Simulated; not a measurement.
Z2 indices of WN$_{2}$ (computed with an electronic-structure code)

Space group P-6m2 (No. 187), 3 atoms in the cell of the first input below: a = 2.916 Å, b = 2.916 Å, c = 3.901 Å, α = 90.00°, β = 90.00°, γ = 120.00°.

The structure comes from the Materials Project database of computed cells (whether it is a measured phase wasn't checked), taken without relaxation (pressure 3.3 GPa with this functional, without spin–orbit coupling). Functional: PBE.

Input:

```yaml
crystal:
  lattice:
    - [2.9164103312, -1.0e-10, 0.0]
    - [-1.4582051655, 2.5256854347, 0.0]
    - [0.0, 0.0, 3.9011068697]
  atoms:
    - { symbol: "N", position: [0.0, 0.0, 0.81824904] }
    - { symbol: "N", position: [0.0, 0.0, 0.18175096] }
    - { symbol: W, position: [0.6666666667, 0.3333333333, 0.5] }
basis:
  ecutwfc: 420
  ecutrho_ratio: 4
kpoints:
  mp_grid: { grid: [8, 8, 6] }
hamiltonian:
  xc: pbe
scf:
  occupations: { method: gaussian, width: 0.05 }
output:
  forces: true
  stress: true
  eigenvalues: true
  populations: true
  topological_invariants: true
magnetization:
  noncollinear: true
  spin_orbit: true
```

```bash
dft run input.yaml --threads 4 --pin off --max-ram 9216MiB --backend cpu --events-out ev --progress --plain --runs-dir out
```

Time: 35 s on 4 threads of Arm Neoverse V1 (shared host), peak memory 0.64 GiB.

Without spin–orbit coupling the gap on a 14×14×10 mesh is 1.22 eV. With it, in a separate run (self-consistent on 10×10×6, bands on 16×16×12), a gap of 0.98 eV parts the filled from the empty bands, against 1.08 eV on its self-consistent mesh (a gap on a mesh is an upper bound, as the edges may lie between its points, so gaps on unlike meshes don't measure the coupling's effect alone). The indices are those of the lowest 24 bands, and their direct separation from the next band is open. They come from Wilson loops on the time-reversal planes.

Task: The cell is scaled in volume by 0.96 and 1.05 with the atoms carried along. Do the indices change?

Result: No.

```json
{"volume ratio": "0.96", "pressure with spin–orbit coupling (GPa)": "19.9", "smallest direct separation sampled (eV)": "1.232", "at k": "0.31 0.38 0.49", "separation": "open", "Z2": "(0;000)"}
{"volume ratio": "1.00", "pressure with spin–orbit coupling (GPa)": "3.1", "smallest direct separation sampled (eV)": "1.071", "at k": "0.31 0.38 0.49", "separation": "open", "Z2": "(0;000)"}
{"volume ratio": "1.05", "pressure with spin–orbit coupling (GPa)": "-13.4", "smallest direct separation sampled (eV)": "0.883", "at k": "0.31 0.38 0.49", "separation": "open", "Z2": "(0;000)"}
```

Caveats: Kohn–Sham gaps are too small; Z2 indices don't see topology that rests on crystal symmetry, and an even number of inversions cancels; atoms feel forces of up to 0.14 eV/Å at volume ratio 1.05; atoms feel forces of up to 0.21 eV/Å at volume ratio 0.96; the cell shown stands at 3.1 GPa, so it isn't this functional's equilibrium.

WN₂ remains a trivial insulator in the Z2 sense at all three volumes, while the smallest sampled direct separation falls steadily from 1.232 eV in the compressed cell to 0.883 eV in the expanded one. The short N–N contact along c points to pernitride units and formally tetravalent tungsten, whose remaining d pair can fill a low-lying level in the trigonal-prismatic field. Compression probably widens the separation by strengthening W d–N p overlap and the ligand-field splitting. Uniform scaling also changes the N–N bond, however, so a shift of its antibonding states could contribute.

The trivial indices fit the gap already present without spin–orbit coupling: a time-reversal-symmetric, spin-degenerate insulator in that limit has trivial Z2 indices, and the coupling evidently produces no net change here. Heavy tungsten alone therefore doesn't make the compound a topological insulator. The narrowing on expansion moves towards a possible band closing, but these volumes don't establish that one would occur, or that it would change the indices.
